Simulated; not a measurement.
A surface is cut from this relaxed crystal of Zr₃O:

```xyz
8
Lattice="5.6503 0.0000 0.0000 -2.8252 4.8933 0.0000 0.0000 0.0000 5.2154" Properties=species:S:1:pos:R:3 pbc="T T T"
Zr    1.9175    0.0000    0.0000
Zr    0.9588    1.6606    2.6077
Zr   -0.9588    1.6606    0.0000
Zr    3.7328    0.0000    2.6077
Zr    1.8664    3.2327    0.0000
Zr   -1.8664    3.2327    2.6077
O     0.0000    3.2622    1.3038
O     2.8252    1.6311    3.9115
```

Miller indices refer to the conventional cell of P6_322 (No. 182), a = 5.650 Å, b = 5.650 Å, c = 5.215 Å, α = 90.00°, β = 90.00°, γ = 120.00°.

The (100) slab of 9 planes, 13.0 Å thick with 15 Å of vacuum as cut; outer planes Zr2O (top) and Zr (bottom).

The calculation used DFT PBE, scalar-relativistic, plane waves, PAW. Cutoff 420 eV; k points 7×6×1 on the computed 24-atom cell (Γ-centred); Gaussian smearing, width 0.10 eV; no spin polarisation. The cell repeats along c with a dipole correction in the vacuum.

Results for the relaxed slab:

| Item | Value |
| --- | --- |
| Surface energy (mean of both faces) | 1.75 J/m² |
| Work function | 3.20 eV (top), 3.08 eV (bottom) |
| Dipole of the slab along +c, per cell | -0.02 e·Å |

Relaxation lowers the energy by 0.219 J/m² a face; the largest move is 0.228 Å.

```
plane (bottom to top) atoms spacing to next, bulk (Å) relaxed (Å) change (%) rumpling (Å)
                    1    Zr2                      1.651        1.485       -10.0         0.000
                    2   Zr2O                      1.592        1.623        +2.0         0.171
                    3   Zr2O                      1.651        1.645        -0.3         0.053
                    4    Zr2                      1.651        1.656        +0.3         0.000
                    5   Zr2O                      1.592        1.587        -0.3         0.035
                    6   Zr2O                      1.651        1.652         0.0         0.021
                    7    Zr2                      1.651        1.689        +2.3         0.000
                    8   Zr2O                      1.592        1.438        -9.7         0.037
                    9   Zr2O                                                             0.049
```

Wall time of the runs, where recorded: PBE single point (2 runs, 8 to 24 atoms), 52 s to 2.1 min each; PBE cell relaxation (8 atoms), 3.7 min; PBE relaxation (24 atoms), 10 min. They ran on 2 threads of various AMD EPYC and Intel Xeon processors. Launch command: `dft run input.yaml --threads 2 --pin off --max-ram 5120MiB --backend cpu --events-out ev --progress --plain --runs-dir out`. Each time covers all that its run computed. The hosts were shared, and the program was a development build.
